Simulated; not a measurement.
The system is CuCl2.

```
CELL_PARAMETERS angstrom
-2.25486 2.25486 6.85990
2.25486 -2.25486 6.85990
2.25486 2.25486 -6.85990
ATOMIC_POSITIONS crystal
Cu 0.00000 0.00000 0.00000
Cl 0.00000 0.50000 0.50000
Cl 0.50000 0.00000 0.50000
```

Measurements of this composition are mostly on another form, of space group No. 12.

- Program: an electronic-structure code
- Task: single point
- Functional: PBEsol
- Potentials or basis: built-in PAW
- Cutoff: 420 eV (not typed: the program's choice for these potentials)
- k mesh: 8 × 8 × 8
- Occupations: fermi-dirac, width 0.05 eV
- Spin: no spin polarisation

On this cell: pressure -0.9 GPa; largest force under 0.003 eV/Å; band gap on the k mesh none (metal or under the smearing width).

The same run follows on a disturbed copy (atoms moved at random, drawn with an rms of 0.05 Å):

```
CELL_PARAMETERS angstrom
-2.25486 2.25486 6.85990
2.25486 -2.25486 6.85990
2.25486 2.25486 -6.85990
ATOMIC_POSITIONS crystal
Cu 0.99872 0.00092 0.99175
Cl 0.99851 0.50922 0.51018
Cl 0.49498 0.00372 0.50176
```

What does the disturbed cell give?

The energy (extrapolated to zero smearing) moves by +4.8 meV/atom; pressure -0.8 GPa; largest force 0.511 eV/Å; band gap on the k mesh none (metal or under the smearing width).

Forces in eV/Å, atoms in the order of the input:
```
Cu   0.447  0.041  0.011
Cl  -0.511 -0.004 -0.007
Cl   0.064 -0.037 -0.004
```

Stress tensor (GPa, compression positive):
```
-1.16 -0.01  0.04
-0.01 -1.38  0.00
 0.04  0.00 -0.01
```

Caveats: an odd number of electrons without spin polarisation forces a metal; a magnetic or distorted state may lie lower; the run has no spin polarisation; semilocal functionals often make such compounds metallic where correlation or magnetic order opens a gap, which also shifts bond lengths; the PAW data sets come from PBE, with cores solved anew for the run's functional, which leaves a small shift of forces and pressure.

Timing: of two timed runs behind this (PBEsol single point; inputs of 3 atoms), the shorter took 8 s of wall time and the longer 49 s, on one thread of Intel Xeon at 2.3 GHz. Launch command: `dft run input.yaml --threads 1 --pin off --max-ram 3584MiB --backend cpu --events-out ev --progress --plain --runs-dir out`. The hosts were shared, so the times are rough. The program was a development build.
